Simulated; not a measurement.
In2Au:

```xyz
3
Lattice="0.0000 3.2510 3.2510 3.2510 0.0000 3.2510 3.2510 3.2510 0.0000" Properties=species:S:1:pos:R:3 pbc="T T T"
Au    0.0000    0.0000    0.0000
In    4.8765    4.8765    4.8765
In    1.6255    1.6255    1.6255
```

* Program: an electronic-structure code
* Task: relaxation of cell and atoms
* Functional: revPBE
* Potentials or basis: built-in PAW
* Cutoff: 420 eV (not typed: the program's choice for these potentials)
* k mesh: 7 × 7 × 7
* Occupations: fermi-dirac, width 0.05 eV
* Spin: no spin polarisation

At the start: volume 22.91 Å³/atom.

Q: How do energy, volume and symmetry change on relaxing?

A: It ends after 5 steps and the volume is 25.87 Å³/atom (+12.9 %); space group Fm-3m (No. 225, to 0.05 Å).

The path:
```
step  energy change (eV)  largest force (eV/Å)  volume (Å³)
   1              0.0000                0.0000        68.72
   2             -0.1854                0.0000        79.27
   3             -0.1908                0.0000        77.92
   4             -0.1911                0.0000        77.61
   5             -0.1937                0.0000        77.61
```

Final structure:
```
CELL_PARAMETERS angstrom
0.00000 3.38552 3.38552
3.38552 0.00000 3.38552
3.38552 3.38552 0.00000
ATOMIC_POSITIONS crystal
Au 0.00000 0.00000 0.00000
In 0.75000 0.75000 0.75000
In 0.25000 0.25000 0.25000
```

Caveat: the plane-wave basis is chosen anew once the cell has moved, so the energies of steps on either side of that aren't comparable; the volume moved by +13 % from the deposited cell, more than functionals usually miss; the PAW data sets come from PBE, with cores solved anew for the run's functional, which leaves a small shift of forces and pressure.

Timing: the revPBE cell relaxation behind this (3 atoms in its input) took 6.1 s of wall time on 2 threads of Arm Neoverse V2, with a peak memory of 0.38 GiB. Launch command: `dft run input.yaml --threads 2 --pin off --max-ram 5632MiB --backend cpu --events-out ev --progress --plain --runs-dir out`. The host was shared, and the program was a development build.
